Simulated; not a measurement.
**MoS2: the effect of functional**

The system is MoS2.

```xyz
3
Lattice="1.5800 0.9122 6.1500 -1.5800 0.9122 6.1500 0.0000 -1.8244 6.1500" Properties=species:S:1:pos:R:3 pbc="T T T"
Mo    0.0000    0.0000    0.0000
S     0.0000    0.0000    7.6936
S     0.0000    0.0000    4.6125
```

Measurements of this composition are mostly on another form, of space group No. 194.

Alike in all runs:

```yaml
Program: an electronic-structure code
Task: band structure
Potentials_or_basis: all-electron LAPW, scalar-relativistic
Cutoff: 246 eV (chosen from the basis error)
Basis_error_allowed: 0.002 eV/atom
k_mesh: 10 × 10 × 10
Occupations: fermi-dirac, width 0.05 eV
Spin: no spin polarisation
```

```tsv
functional	gap on the mesh (eV)	pressure (GPa)	largest force (eV/Å)
PBEsol	?	?	?
LDA	0.88	-2.4	0.09
r2SCAN	1.06	4.2	0.36
```

**Question.** What does the run with functional PBEsol give?

**Answer.** gap on the mesh 0.91 eV; pressure 0.4 GPa; largest force 0.26 eV/Å.

A k mesh can miss the band edges.

Runs at the PBE level aren't shown here.

Wall times with 3 atoms in the input: LDA band structure, 50 s; PBEsol band structure, 51 s; r2SCAN band structure, 55 s. They ran on 2 threads of Arm Neoverse V2. Each time covers all that its run computed. The hosts were shared with other jobs. The program was a development build.
